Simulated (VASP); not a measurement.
A run of VASP 6.6.1 is set up as follows.

INCAR

```
ALGO     = Normal         # electronic algorithm
EDIFF    = 1E-7           # SCF threshold, eV
EDIFFG   = -0.005         # ionic threshold
ENCUT    = 600            # plane-wave cutoff, eV
GGA      = PE             # functional
IBRION   = 2              # ionic algorithm
ISIF     = 3              # what is computed and relaxed
ISMEAR   = 0              # smearing method
KPAR     = 2            
LASPH    = T              # aspherical terms in the spheres
LCHARG   = F              # write CHGCAR
LREAL    = F              # projectors in reciprocal space
LWAVE    = F              # write WAVECAR
NELM     = 80             # most SCF steps
NSW      = 90             # ionic steps
PREC     = Accurate       # precision mode
SIGMA    = 0.03           # smearing width, eV
```

KPOINTS

```
k-points
0
Gamma
  9 9 7
```

File POSCAR:

```
Bi2Te2Se                                
1.0
    2.1755299896      1.2560428251     10.6394371515
   -2.1755299896      1.2560428251     10.6394371515
    0.0000000000     -2.5120856503     10.6394371515
  Bi              Te              Se            
     2     2     1
Direct
     0.6082185643277931    0.6082185643277931    0.6082185643277931
     0.3917814356722067    0.3917814356722067    0.3917814356722067
     0.2195310977486922    0.2195310977486922    0.2195310977486922
     0.7804689022513077    0.7804689022513077    0.7804689022513077
     0.0000000000000000    0.0000000000000000    0.0000000000000000
```

Potentials or basis: VASP PAW PBE potentials, release 64 (Bi_d, Te, Se).

The run is started by

```console
$ cat potpaw_PBE.64/Bi_d/POTCAR potpaw_PBE.64/Te/POTCAR potpaw_PBE.64/Se/POTCAR > POTCAR
$ mpirun -np 2 vasp_std > vasp.out
```

(1) Estimate the band gap on the k mesh.

Results:

(1) 0.46 eV, direct.

Caveat: the relaxation stopped at its first step, so nothing moved; spin-orbit coupling is left out, which as a rule narrows the gap of such compounds by several tenths of an eV; an odd mesh through Γ misses points on the zone boundary, where band edges often lie.

Cost: the PBE cell relaxation behind this (5 atoms in its input) needed 61 min of wall time on 2 MPI ranks of Intel Xeon Platinum 8259CL (Skylake/Cascade Lake). The host was shared, so the time is rough.
